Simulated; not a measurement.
Input and command of a plane-wave DFT calculation:

```yaml
crystal:
  lattice:
    - [-4.4960793839, 4.4960793839, -6.3218889401]
    - [-4.4960793839, -4.4960793839, 6.3218889401]
    - [4.4960793839, 4.4960793839, 6.3218889401]
  atoms:
    - { symbol: Cd, position: [0.25, 0.6339231106, 0.3839231106] }
    - { symbol: Cd, position: [0.75, 0.1339231106, 0.3839231106] }
    - { symbol: Cd, position: [0.75, 0.6339231106, 0.8839231106] }
    - { symbol: Cd, position: [0.25, 0.1339231106, 0.8839231106] }
    - { symbol: Cd, position: [0.25, 0.1160768894, 0.3660768894] }
    - { symbol: Cd, position: [0.75, 0.6160768894, 0.3660768894] }
    - { symbol: Cd, position: [0.75, 0.1160768894, 0.8660768894] }
    - { symbol: Cd, position: [0.25, 0.6160768894, 0.8660768894] }
    - { symbol: Te, position: [0.5, 0.25, 0.75] }
    - { symbol: Te, position: [0.0, 0.75, 0.75] }
    - { symbol: Te, position: [0.0, 0.25, 0.25] }
    - { symbol: Te, position: [0.5, 0.75, 0.25] }
    - { symbol: Se, position: [0.5, 0.25, 0.25] }
    - { symbol: Se, position: [0.0, 0.75, 0.25] }
    - { symbol: Se, position: [0.0, 0.25, 0.75] }
    - { symbol: Se, position: [0.5, 0.75, 0.75] }
basis:
  ecutwfc: 500
kpoints:
  mp_grid: { grid: [4, 4, 4] }
hamiltonian:
  xc: r2scan
scf:
  occupations: { method: gaussian, width: 0.05 }
output:
  forces: true
  stress: true
  eigenvalues: true
  write_density: true
  write_potential: true
  elf: true
  volumetric_format: npy
```

```bash
dft run input.yaml --threads 2 --pin off --max-ram 5120MiB --backend cpu --events-out ev --progress --plain --runs-dir out
```

Processor: Arm Neoverse V2, 2 threads, on a host shared with other jobs.

**Question.** Estimate time, memory and problem size.

**Answer.** About 2.3 min on 2 threads of Arm Neoverse V2, on a shared host, peak memory 3.1 GiB. It solves 173 bands at 13 k points (the mesh reduced by the symmetry that the task leaves, which can be less than the crystal's) with about 13019 plane waves, in 8 SCF iterations.
